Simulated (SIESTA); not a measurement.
The system is LuN.

```
Lu N
1.0
     0.00000    2.38300    2.38300
     2.38300    0.00000    2.38300
     2.38300    2.38300    0.00000
Lu N
1 1
Direct
  0.00000 0.00000 0.00000
  0.50000 0.50000 0.50000
```

Base run:

```yaml
Program: SIESTA 5.4.2
Functional: PBEsol
Potentials_or_basis: PseudoDojo 0.4 standard (PBEsol files)
Basis: DZP (energy shift 0.003 Ry; two zetas on semicore shells)
Grid_cutoff: 800 Ry
Energy_shift: 0.003 Ry
k_mesh: 10 × 10 × 10
Occupations: fermi-dirac, width 0.05 eV
Spin: no spin polarisation
```

Its results: band gap on the k mesh none (metal or under the smearing width); pressure -7.2 GPa.

Task: The run is repeated on the same cell with these changes: functional from PBEsol to LDA; potentials or basis from PseudoDojo 0.4 standard (PBEsol files) to PseudoDojo 0.4 standard (PBE and LDA files). What comes out?

Result: Band gap on the k mesh none (metal or under the smearing width); pressure -14.3 GPa.

Caveats: spin-orbit coupling is left out, which moves the levels of the heavy elements; the basis of atomic orbitals isn't converged, which shifts pressures, moduli and gaps; the potentials were made for another functional, which shifts forces and pressure (some runs).

Wall-clock times with 2 atoms in the input: LDA band structure, 95 s; PBEsol band structure, 1.7 min. They ran on one thread of Arm Neoverse V2. Launch command of the longer: `siesta < LuN.fdf > LuN.out 2>&1`. This isn't a like-for-like benchmark. The hosts were shared with other jobs, which can slow a run.
